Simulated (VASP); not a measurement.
VASP 6.6.1 run: LiHF2

INCAR

```
GGA = RE
LWAVE = .FALSE.
LASPH = .TRUE.
LCHARG = .FALSE.
NBANDS = 17
NSW = 0
ISIF = 2
LREAL = .FALSE.
NELM = 120
IBRION = -1
EDIFF = 1E-7
ISMEAR = -1
PREC = Low
SIGMA = 0.02
ENCUT = 520
```

KPOINTS

```
KPOINTS created by Atomic Simulation Environment
0
Monkhorst-Pack
10 10 6
0 0 0
```

POSCAR

```
Li H  F
 1.0000000000000000
     2.5291183804282547   -1.4676188750720993   -0.2569579512847762
     2.5291183804282547    1.4676188750720993   -0.2569579512847762
    -2.9271925867969331    0.0000000000000000    4.6845733072632036
 Li  H   F
   1   1   2
Cartesian
  0.0000000000000000 -0.0000000000000000 -0.0000000000000000
 -1.4635962933984665  0.0000000000000000  2.3422866536316023
 -1.3469619340350569 -0.0000000000000000  3.4701990257033737
  3.4780061080946338 -0.0000000000000000  0.7004583789902795
```

The recommended PBE PAW datasets give the neutral cell 18 valence electrons.

Command

```
mpirun -np 1 vasp_std
```

Task: Predict the outcome of this run.

Result: It converged. Results: gap between bands v and c on the k mesh 8.82 eV; least direct gap on the k mesh 9.00 eV; pressure 7.6 GPa; largest force 0.07 eV/Å. Band v is the last that the valence electrons fill when counted band by band, and c is the next.

OSZICAR

```
N       E                     dE             d eps       ncg     rms          rms(c)
DAV:   1     0.816397144689E+02    0.81640E+02   -0.95762E+03  5650   0.105E+03
DAV:   2    -0.150019286526E+02   -0.96642E+02   -0.93692E+02  7206   0.252E+02
DAV:   3    -0.185378853933E+02   -0.35360E+01   -0.35183E+01  6841   0.438E+01
DAV:   4    -0.186227218357E+02   -0.84836E-01   -0.84789E-01  6524   0.727E+00
DAV:   5    -0.186249544528E+02   -0.22326E-02   -0.22324E-02  6660   0.971E-01    0.664E+00
DAV:   6    -0.174834349991E+02    0.11415E+01   -0.23585E+00  5742   0.137E+01    0.211E+00
DAV:   7    -0.174763751015E+02    0.70599E-02   -0.11056E-01  7149   0.288E+00    0.135E+00
DAV:   8    -0.174956272405E+02   -0.19252E-01   -0.49445E-02  5869   0.225E+00    0.171E-01
DAV:   9    -0.174977948864E+02   -0.21676E-02   -0.54807E-03  6324   0.599E-01    0.886E-02
DAV:  10    -0.174985626883E+02   -0.76780E-03   -0.56581E-04  5773   0.228E-01    0.259E-02
DAV:  11    -0.174986791603E+02   -0.11647E-03   -0.13525E-04  6028   0.973E-02    0.177E-02
DAV:  12    -0.174986975502E+02   -0.18390E-04   -0.34685E-05  5790   0.468E-02    0.597E-03
DAV:  13    -0.174986975807E+02   -0.30559E-07   -0.13296E-06  7728   0.113E-02    0.136E-03
DAV:  14    -0.174986978208E+02   -0.24012E-06   -0.31922E-07  5779   0.495E-03    0.295E-04
DAV:  15    -0.174986978277E+02   -0.68687E-08   -0.93393E-09  4632   0.944E-04
   1 F= -.17498698E+02 E0= -.17498698E+02  d E =-.191859E-12
```

The shifted mesh misses Γ, so a band edge there is missed.

On sound settings PBE gives a gap of 8.44 eV on its mesh and a pressure of 4.5 GPa for the intended cell.

Timing: the VASP run behind this (4 atoms in its input) took 29 s (wall time) on one MPI rank of Intel Xeon Platinum 8488C. The host was shared, so the time is rough.
